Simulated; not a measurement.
# Computed properties of CuCl

```yaml
crystal:
  lattice:
    - [3.91000, 0.00000, 0.00000]
    - [-1.95500, 3.38616, 0.00000]
    - [0.00000, 0.00000, 6.42000]
  atoms:
    - { symbol: Cu, position: [0.33333, 0.66667, 0.00000] }
    - { symbol: Cu, position: [0.66667, 0.33333, 0.50000] }
    - { symbol: Cl, position: [0.33333, 0.66667, 0.38500] }
    - { symbol: Cl, position: [0.66667, 0.33333, 0.88500] }
```

Atoms are numbered in the order listed.

The cell comes from COD entry 9008865, which wasn't checked; take it as a given geometry.

The calculation used an electronic-structure code, DFT, PBEsol, all-electron LAPW, scalar-relativistic.

The runs use a Γ-centred 12×12×7 k mesh, Fermi–Dirac smearing of 0.03 eV, basis error target 0.5 meV/atom, no spin polarisation.

```
Pressure at this cell                                                                                                  : -5.89 GPa
Band gap                                                                                                               : 0.34 eV, direct at Γ (so small a gap may close at points that the mesh and path miss)
Stress xx, yy, zz (compression positive)                                                                               : -5.83, -5.83, -5.99 GPa
Largest force                                                                                                          : 0.025 eV/Å on Cu1
Löwdin charges (with 0.29 e of the cell spilling out of the atomic basis, so their sizes and signs hang on that basis) : Cu1 0.58, Cl3 -0.44 e
Volume per atom                                                                                                        : 21.25 Å³
```

Timing: the run behind this (4 atoms in its input) took 4.1 min (wall time) on one thread of Arm Neoverse V1, with a peak memory of 0.65 GiB. Launch command: `dft run input.yaml --threads 1 --pin off --max-ram 4096MiB --backend cpu --events-out ev --progress --plain --runs-dir out`. The host was shared, so the time is rough. The program was a development build.
